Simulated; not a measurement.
**H₃ClO: two-dimensional strain map**

The calculation used DFT PBEsol, scalar-relativistic, plane waves, PAW. The runs took a 420 eV cutoff, a Γ-centred 6×6×6 mesh and Gaussian smearing (0.05 eV). No spin polarisation. Energies are free energies at this smearing, counted from the undisturbed cell; pressure is positive in compression.

The undisturbed cell (as given, not relaxed at this level; it stands at -0.5 GPa, and it needn't be the usual structure):

```xyz
5
Lattice="2.3909 1.3804 3.4832 -2.3909 1.3804 3.4832 0.0000 -2.7608 3.4832" Properties=species:S:1:pos:R:3 pbc="T T T"
H     0.8407    0.4854    4.3258
H    -0.8407    0.4854    4.3258
H     0.0000   -0.9707    4.3258
Cl    0.0000    0.0000    0.1600
O     0.0000    0.0000    4.6687
```

The cell holds layers and no dispersion correction was added, so their binding is poorly described.

The cell is strained by p along both x and y and by q along z, fractional coordinates fixed. Points are written (p, q).

Energy above the undisturbed cell in meV/atom (a dash: not computed):

```csv
p \ q,-0.050,-0.025,0.000,0.025,0.050
-0.050,47.6,41.9,36.8,?,27.9
-0.025,12.0,9.5,7.4,5.6,?
0.000,-0.2,-0.3,0.0,0.7,1.7
0.025,7.3,?,11.4,14.0,17.0
0.050,?,35.1,38.8,43.0,47.4
```

(1) Fill in the withheld energies.

Answers

(1) (-0.050, 0.025): 32.0; (-0.025, 0.050): 4.3; (0.025, -0.025): 9.2; (0.050, -0.050): 31.6.

Run times: 25 of the runs behind this (PBEsol single point; inputs of 5 atoms) took 2.1 to 2.7 s of wall time each (median 2.3 s), on one thread (processor not recorded). The program was a development build.
